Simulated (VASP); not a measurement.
CaF2:

```
CELL_PARAMETERS angstrom
3.74957 0.00000 0.00000
0.00000 3.74957 0.00000
0.00000 0.00000 3.02289
ATOMIC_POSITIONS crystal
Ca 0.00000 0.00000 0.50000
F 0.50000 0.00000 0.00000
F 0.00000 0.50000 0.00000
```

The cell comes from a database or a generator and needn't be the stable form of this composition.

Base run:

* Program: VASP 6.6.1
* Functional: PBE0(alpha)
* Potentials or basis: VASP PAW PBE potentials, release 64 (Ca_sv, F)
* Cutoff: 520 eV
* k mesh: 4 × 4 × 5
* Occupations: fermi-dirac, width 0.05 eV
* Spin: no spin polarisation

Its results: band gap on the k mesh 6.39 eV, indirect (least direct gap 6.97 eV); pressure -0.8 GPa.

The run is repeated on the same cell with these changes: share of exact exchange from 0.1 to 0.25. What comes out?

Band gap on the k mesh 8.26 eV, indirect (least direct gap 8.83 eV); pressure -1.9 GPa.

Caveats: the PAW data sets were made with another functional, which shifts forces and pressure a little; an odd mesh through Γ misses points on the zone boundary, where band edges often lie.

Of two timed runs behind this (PBE0(alpha) single point; inputs of 3 atoms), the shorter took 4.3 min of wall time and the longer 5.2 min, on one MPI rank of Intel Xeon 6975P-C (Granite Rapids). Launch command: `mpirun -np 1 vasp_std > vasp.out`. The hosts were shared with other jobs, which can slow a run.
